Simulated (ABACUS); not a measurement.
Runs of ABACUS 3.10.1 on HgS. Symmetry: Fm-3m, No. 225, cubic system. The conventional cell has a = 5.582 Å, b = 5.582 Å, c = 5.582 Å, α = 90.00°, β = 90.00°, γ = 90.00°. Hg (site symmetry m-3m) has 6 S at 2.79 Å as nearest neighbours. Around S (site symmetry m-3m) lie 6 Hg at 2.79 Å. Measurements of this composition are mostly on another form, of space group No. 152.

| task | level | potentials or basis | cell | k mesh | cutoff (eV) | threshold of the eigensolver | path | points for each segment of the path | SCF threshold on the density | eigensolver | gap on the mesh (eV) | pressure (GPa) |
| --- | --- | --- | --- | --- | --- | --- | --- | --- | --- | --- | --- | --- |
| single point | PBE | SG15 ONCV 1.2 PBE, TZDP LCAO (the cutoffs set its grid) | as given | 7 × 7 × 7 | 1361 | - | - | - | 1e-07 | genelpa | none | -0.2 |
| single point | LDA | GBRV ultrasoft 1.5 LDA, plane waves | as given | 6 × 6 × 6 | 544 | - | - | - | 1e-08 | dav | none | (a) |
| single point | AM05 | SSSP 1.3 efficiency PBE, plane waves | as given | 6 × 6 × 6 | 748 | - | - | - | 1e-08 | dav | none | -4.4 |
| relaxation of cell and atoms | AM05 | SSSP 1.3 efficiency PBE, plane waves | relaxed | 6 × 6 × 6 | 748 | - | - | - | 1e-08 | dav | none | 0.0 |

Alike in all rows: no spin polarisation; smearing fermi-dirac 0.05 eV.

Problem. Fill in the values left out.

Solution. (a) -6.9.

Caveats: the potentials were made for another functional, which shifts forces and pressure (some runs); the atomic orbitals were generated for these runs and aren't a published set (some runs); the basis of atomic orbitals isn't converged, which shifts pressures, moduli and gaps (some runs).

A k mesh can miss the band edges, and the runs leave out spin-orbit coupling on Hg.

A gap of «none» marks a metal or a gap under the smearing width.

The runs don't all hold the same shells in valence.

Wall-clock times with 2 atoms in the input: PBE band structure, 5.1 s; AM05 band structure, 20 s; LDA band structure, 27 s; AM05 cell relaxation, 47 s. They ran on 4 MPI ranks of various Intel Xeon processors. Launch command of the longest: `OMP_NUM_THREADS=1 mpirun -np 4 abacus > log`. This isn't a like-for-like benchmark. The hosts were shared with other jobs, which can slow a run.
